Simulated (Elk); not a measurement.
## MnAu: Fourier components of the all-electron density

```
Mn Au
1.0
     3.20776    0.00000    0.00000
     0.00000    3.20776    0.00000
     0.00000    0.00000    3.20776
Mn Au
1 1
Direct
  0.50000 0.50000 0.50000
  0.00000 0.00000 0.00000
```

Atom numbers follow the list: Mn1, Au2.

Structure from Materials Project entry mp-12674 (possibly hypothetical), not relaxed further.

Runs of this kind can end on a higher state of the open shell or of the magnetic order, so this needn't be the ground state of the method.

No spin–orbit coupling, which matters for the heavy atoms here.

The calculation used DFT, PBE, all-electron APW+lo, Dirac cores, scalar-relativistic bands in Elk 11.2.3 with local patches.

Settings: a Γ-centred 9×9×9 k mesh, Fermi–Dirac smearing of 0.0816 eV, R·Kmax = 8 on the mean sphere radius, lmax = 10, spin-polarised from start moments Mn1 up, ending with a cell moment of 4.14 μB; no run of a second program bears this one out, and levels, gaps and moments can depend on Elk's basis and start.

|F| is in electrons for the cell listed above (2 atoms), for atoms at rest (no thermal factor, no anomalous dispersion); h k l refer to that cell's reciprocal vectors, one member of each set of equal d and |F|. The magnetic column is the Fourier component of the spin density alone, without orbital moment.

**Question.** List the first reflections with d and |F|.

**Answer.** 
| h k l | count | d (Å) | sin θ/λ (1/Å) | F modulus (e) | magnetic F modulus (μB) |
| --- | --- | --- | --- | --- | --- |
| 1 0 0 | 6 | 3.2078 | 0.156 | 50.11 | 3.030 |
| 0 1 -1 | 12 | 2.2682 | 0.220 | 83.61 | 2.450 |
| 1 1 -1 | 8 | 1.8520 | 0.270 | 44.79 | 1.783 |
| 2 0 0 | 6 | 1.6039 | 0.312 | 73.84 | 1.565 |
| 1 0 2 | 24 | 1.4346 | 0.349 | 41.53 | 1.219 |
| 1 1 2 | 24 | 1.3096 | 0.382 | 67.26 | 1.020 |
| 0 2 -2 | 12 | 1.1341 | 0.441 | 62.27 | 0.701 |
| 1 2 -2 | 24 | 1.0693 | 0.468 | 37.17 | 0.591 |
| 0 3 0 | 6 | 1.0693 | 0.468 | 37.23 | 0.640 |
| 3 0 -1 | 24 | 1.0144 | 0.493 | 58.33 | 0.513 |
| 3 1 1 | 24 | 0.9672 | 0.517 | 35.56 | 0.443 |
| 2 -2 2 | 8 | 0.9260 | 0.540 | 55.11 | 0.327 |

**Question.** What is F(000)?

**Answer.** The number of electrons in the cell, 104.

Timing: the Elk run behind this (2 atoms in its input) took 2.4 min of wall time on one thread (processor not recorded).
